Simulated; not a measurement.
**ZrCl4: field gradients at two levels of theory**

Cell: an entry of the Crystallography Open Database (COD) whose atoms were relaxed with PBE, the cell held.

```cif
data_ZrCl4
_symmetry_space_group_name_H-M 'Pa-3'
_symmetry_Int_Tables_number 205
_cell_length_a 10.3200
_cell_length_b 10.3200
_cell_length_c 10.3200
_cell_angle_alpha 90.000
_cell_angle_beta 90.000
_cell_angle_gamma 90.000
loop_
_atom_site_label
_atom_site_type_symbol
_atom_site_symmetry_multiplicity
_atom_site_Wyckoff_symbol
_atom_site_fract_x
_atom_site_fract_y
_atom_site_fract_z
Zr Zr 8 c 0.1297 0.1297 0.1297
Cl9 Cl 8 c 0.2595 0.2595 0.2595
Cl17 Cl 24 d 0.9970 0.9987 0.2548
```

One atom of each set is listed.

First run. All values are calculated (DFT, PBE, plane waves and PAW, scalar-relativistic, 420 eV cutoff, Γ-centred 3×3×3 k-points, Fermi–Dirac smearing 0.02 eV), not measured.

| site | V_zz (10²¹ V/m²) | η |
| --- | --- | --- |
| Zr | -1.68 | 0.00 |
| Cl9 | 4.96 | 0.00 |
| Cl17 | 5.12 | 0.04 |

Second run. The same atoms and settings, except that the gradients are read without the response of the frozen cores to their surroundings (frozen_core: stored), which the first run includes.

Q: What does the second run give?

A: 

| site | V_zz | η | change of V_zz |
| --- | --- | --- | --- |
| Zr | -1.65 | 0.00 | +0.03 |
| Cl9 | 4.79 | 0.00 | -0.17 |
| Cl17 | 4.95 | 0.04 | -0.17 |

The largest change of V_zz is on Cl17, from 5.12 to 4.95. In per cent, |V_zz| changes by -2 on Zr, -3 on Cl (all sites that start above 0.5).

Without spin–orbit coupling (the program notes it for Zr) the gradients can shift by some per cent, and by up to a factor of two, as the program warns.

Timing: of two timed runs behind this (inputs of 40 atoms), the shorter took 43 s of wall time and the longer 3.1 min, on one thread of Intel Xeon 6975P-C (Granite Rapids). Launch command: `dft run input.yaml --threads 1 --pin off --max-ram 3072MiB --backend cpu --events-out ev --progress --plain --runs-dir out`. The hosts were shared, and the program was a development build.
